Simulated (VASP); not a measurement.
**La3AlN under changes of volume**

One of the cells (27.021 Å³/atom); the others are scaled copies at fixed shape and fractional positions:

```xyz
5
Lattice="5.1313 0.0000 0.0000 0.0000 5.1313 0.0000 0.0000 0.0000 5.1313" Properties=species:S:1:pos:R:3 pbc="T T T"
La    2.5656    0.0000    2.5656
La    0.0000    2.5656    2.5656
La    2.5656    2.5656    0.0000
Al    0.0000    0.0000    0.0000
N     2.5656    2.5656    2.5656
```

The cell comes from a database or a generator and needn't be the stable form of this composition.

```yaml
Program: VASP 6.6.1
Functional: PBEsol
Potentials_or_basis: VASP PAW PBE potentials, release 64 (La, Al, N)
Cutoff: 520 eV
k_mesh: 5 × 5 × 5
Occupations: fermi-dirac, width 0.05 eV
Spin: no spin polarisation
```

```tsv
volume (Å³/atom)	energy over the lowest point (meV/atom)	pressure (GPa)
24.902	2.67	1.6
25.432	0.00	0.0
25.962	2.17	-1.4
27.021	19.28	-3.8
27.551	33.48	-4.9
28.081	?	?
```

Problem. What does the run at 28.081 Å³/atom give?

Solution. Energy over the lowest point 50.99 meV/atom; pressure -5.8 GPa.

Worked out: A Birch-Murnaghan fit of order 3 (a polynomial in V^(-2/3)) to the other rows has its minimum at 25.45 Å³/atom with B0 = V·E''(V) = 70 GPa and B' = 3.6. It gives 50.99 meV/atom at 28.081 Å³/atom, against the run's 50.99, and -dE/dV = -5.8 GPa, against -5.8.

Energies are extrapolated to zero smearing.

Caveats: the PAW data sets were made with another functional, which shifts forces and pressure a little.

Run times: 6 timed runs behind this (PBEsol equation of state; inputs of 5 atoms) needed 51 to 83 s of wall time each (median 68 s), on 2 MPI ranks of Intel Xeon Platinum 8375C (Ice Lake). Launch command: `mpirun -np 2 vasp_std > vasp.out`. The hosts were shared with other jobs.
